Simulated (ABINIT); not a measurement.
Runs of ABINIT 10.8.3 (patched build) on AlP. It takes space group F-43m (No. 216, cubic). Conventional cell: a = 5.451 Å, b = 5.451 Å, c = 5.451 Å, α = 90.00°, β = 90.00°, γ = 90.00°. P (site symmetry -43m) is surrounded by 4 Al at 2.36 Å. Al (site symmetry -43m) has 4 P at 2.36 Å as nearest neighbours. 

| level | V0 of scaled cells (Å³/atom) | B0 (GPa) |
| --- | --- | --- |
| PBE+D2 | (b) | 89 |
| PBE+D3(BJ) | 20.27 | 89 |
| PBE+D3 | 20.56 | 86 |
| PBE | (a) | 83 |

Alike in all rows: task equation of state; potentials or basis JTH PAW PBE v2.0; no spin polarisation; cell as given; k mesh 8 × 8 × 8; cutoff (eV) 544; smearing fermi-dirac 0.05 eV.

Problem. Fill in the values left out.

Solution. (a) 20.89; (b) 20.15.

Caveats: pressures at fixed basis lie under the slope of the energies.

Cost: 4 timed runs behind this (inputs of 2 atoms) took 51 to 53 s of wall time each, on one thread of Arm Neoverse V1. The hosts were shared, so the times are rough.
